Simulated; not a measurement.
Crystal: LaGe3Rh.

```
CELL_PARAMETERS angstrom
-2.21609 2.21609 5.05065
2.21609 -2.21609 5.05065
2.21609 2.21609 -5.05065
ATOMIC_POSITIONS crystal
La 0.57868 0.57868 0.00000
Rh 0.23888 0.23888 0.00000
Ge 0.00038 0.00038 0.00000
Ge 0.84193 0.34193 0.50000
Ge 0.34193 0.84193 0.50000
```

The cell is a database's computed one.

| Quantity | Value |
| --- | --- |
| Program | unnamed code |
| Task | relaxation of cell and atoms |
| Functional | RPBE |
| Dispersion | D4 |
| Potentials or basis | built-in PAW |
| Cutoff | 420 eV (not typed: the program's choice for these potentials) |
| k mesh | 9 × 9 × 9 |
| Occupations | fermi-dirac, width 0.05 eV |
| Spin | no spin polarisation |

At the start: volume 19.84 Å³/atom.

Problem. How do energy, volume and symmetry change on relaxing?

Solution. It ends after 5 steps and the volume is 19.45 Å³/atom (-2.0 %); space group I4mm (No. 107, to 0.05 Å).

Step by step:
```
step  energy change (eV)  largest force (eV/Å)  volume (Å³)
   1              0.0000                0.1035        99.22
   2             -0.0133                0.0418        96.44
   3             -0.0155                0.0188        97.25
   4             -0.0155                0.0090        97.23
   5             -0.0149                0.0090        97.23
```

Final structure:
```xyz
5
Lattice="-2.1999 2.1999 5.0229 2.1999 -2.1999 5.0229 2.1999 2.1999 -5.0229" Properties=species:S:1:pos:R:3 pbc="T T T"
La    0.0000    0.0000    5.8383
Rh    0.0000    0.0000    2.3829
Ge    0.0000    0.0000   -0.0154
Ge    0.0000    2.1999    3.4405
Ge    2.1999    0.0000    3.4405
```

Caveat: the plane-wave basis is chosen anew once the cell has moved, so the energies of steps on either side of that aren't comparable; the PAW data sets come from PBE, with cores solved anew for the run's functional, which leaves a small shift of forces and pressure.

Timing: the RPBE+D4 cell relaxation behind this (5 atoms in its input) took 36 s of wall time on 2 threads of Intel Xeon 6975P-C (Granite Rapids), with a peak memory of 0.61 GiB. The command was `dft run input.yaml --threads 2 --pin off --max-ram 5632MiB --backend cpu --events-out ev --progress --plain --runs-dir out`. The host was shared, and the program was a development build.
